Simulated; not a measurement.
# HfTe2 under changes of volume

One of the cells (32.358 Å³/atom); the others are scaled copies at fixed shape and fractional positions:

```
Hf Te
1.0
     3.99240    0.00000    0.00000
    -1.99620    3.45752    0.00000
     0.00000    0.00000    7.03236
Hf Te
1 2
Direct
  0.00000 0.00000 0.00000
  0.66667 0.33333 0.75270
  0.33333 0.66667 0.24730
```

The cell is a database's computed one.

| Item | Value |
| --- | --- |
| Program | unnamed code |
| Functional | PBE |
| Potentials or basis | built-in PAW earlier set |
| Cutoff | 640 eV (not typed: the program's choice for these potentials) |
| k mesh | 8 × 8 × 4 |
| Occupations | fermi-dirac, width 0.05 eV |
| Spin | no spin polarisation |

| volume (Å³/atom) | energy over the lowest point (meV/atom) | pressure (GPa) | largest force (eV/Å) |
| --- | --- | --- | --- |
| 30.416 | 33.60 | 4.9 | 0.926 |
| 31.063 | ? | ? | ? |
| 31.711 | 5.88 | 2.0 | 0.444 |
| 32.358 | 0.47 | 0.7 | 0.227 |
| 33.005 | 0.00 | -0.4 | 0.024 |
| 33.652 | 3.97 | -1.5 | 0.165 |
| 34.299 | 11.92 | -2.4 | 0.343 |

**Question.** What does the run at 31.063 Å³/atom give?

**Answer.** Energy over the lowest point 16.73 meV/atom; pressure 3.4 GPa; largest force 0.676 eV/Å.

Worked out: A Birch-Murnaghan fit of order 3 (a polynomial in V^(-2/3)) to the other rows has its minimum at 32.74 Å³/atom with B0 = V·E''(V) = 58 GPa and B' = 4.2 at fixed shape and positions, which overstates the stiffness. It gives 16.73 meV/atom at 31.063 Å³/atom, against the run's 16.73, and -dE/dV = 3.4 GPa, against 3.4.

Energies are extrapolated to zero smearing.

Caveats: this functional lacks dispersion, which binds the layers, so the pressure and a relaxed spacing across them are unreliable.

Time and hardware: 7 timed runs behind this (PBE single point; inputs of 3 atoms) needed 7.8 to 12 s of wall time each (median 8.7 s), on 2 threads of Arm Neoverse V1. Launch command: `dft run input.yaml --threads 2 --pin off --max-ram 5120MiB --backend cpu --events-out ev --progress --plain --runs-dir out`. The hosts were shared with other jobs. The program was a development build.
